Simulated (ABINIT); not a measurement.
Set up this calculation in ABINIT 10.8.3 (patched build), as the native input.

| Item | Value |
| --- | --- |
| Task | band structure |
| Functional | HCTH407 |
| Potentials or basis | JTH PAW PBE v2.0 |
| Cutoff | 435 eV |
| k mesh | 10 × 10 × 8 |
| Occupations | fermi-dirac, width 0.05 eV |
| Spin | spin-orbit coupling, no magnetisation |
| Fine-grid cutoff | 870.764 eV |
| Exchange and correlation inside the PAW spheres | full angular mesh (pawxcdev 0, this build's default; the released program takes 1) |

The system is NbB2.

```xyz
3
Lattice="3.0860 0.0000 0.0000 -1.5430 2.6726 0.0000 0.0000 0.0000 3.3060" Properties=species:S:1:pos:R:3 pbc="T T T"
Nb    0.0000    0.0000    0.0000
B     1.5430    0.8909    1.6530
B     0.0000    1.7817    1.6530
```

These files were run (other wordings do the same):

run.abi

```
# Datasets: ground state, then fixed potential
ndtset 2

# Pseudopotentials
pp_dirpath "./"
pseudos "Nb.GGA_PBE-JTH.xml, B.GGA_PBE-JTH.xml"

# Structure
acell 5.8316948206 5.8316948206 6.247434568
rprim
     1.0000000000     0.0000000000     0.0000000000
    -0.5000000000     0.8660254038     0.0000000000
     0.0000000000     0.0000000000     1.0000000000
ntypat 2
znucl 41 5
natom 3
typat 1 2 2
xred
     0.0000000000     0.0000000000     0.0000000000
     0.6666666667     0.3333333333     0.5000000000
     0.3333333333     0.6666666667     0.5000000000

# Plane-wave basis
ecut 435.382180 eV
pawecutdg 32.0

# Exchange and correlation
ixc 27

# Bands and occupations
occopt 3
tsmear 0.05 eV

# Spin
nspinor 2
nspden 1
pawspnorb 1

# SCF cycle
nstep 100

# Output
iomode 3
prtwf 0
prteig 0
prtebands 0
enunit 1
prtden1 1

# Dataset 1
kptopt1 4
ngkpt1 10 10 8
nshiftk1 1
shiftk1 0.0 0.0 0.0
nband1 28
tolvrs1 1.0e-9

# Dataset 2: bands along G-M-K-G-A-L-H-A
iscf2 -2
getden2 1
nband2 40
nbdbuf2 8
tolwfr2 1.0e-11
kptopt2 -7
ndivsm2 5
prteig2 1
prtvol2 -3
kptbounds2
     0.0000000000     0.0000000000     0.0000000000
     0.5000000000     0.0000000000     0.0000000000
     0.3333333333     0.3333333333     0.0000000000
     0.0000000000     0.0000000000     0.0000000000
     0.0000000000     0.0000000000     0.5000000000
     0.5000000000     0.0000000000     0.5000000000
     0.3333333333     0.3333333333     0.5000000000
     0.0000000000     0.0000000000     0.5000000000
```

Potentials or basis: JTH PAW PBE v2.0.

Command:

```console
$ abinit run.abi > log 2>&1
```

It gave:

```json
{"Pressure": "-6.7 GPa", "Band gap on the k mesh": "none (metal or under the smearing width)"}
```

Caveat: the PAW data sets were made with another functional, which shifts forces and pressure a little; the atomic spheres overlap.

It took 5.2 min on 1 thread of Intel(R) Xeon(R) Processor @ 2.50GHz (Skylake/Cascade Lake), on a shared host, peak memory 0.14 GiB.
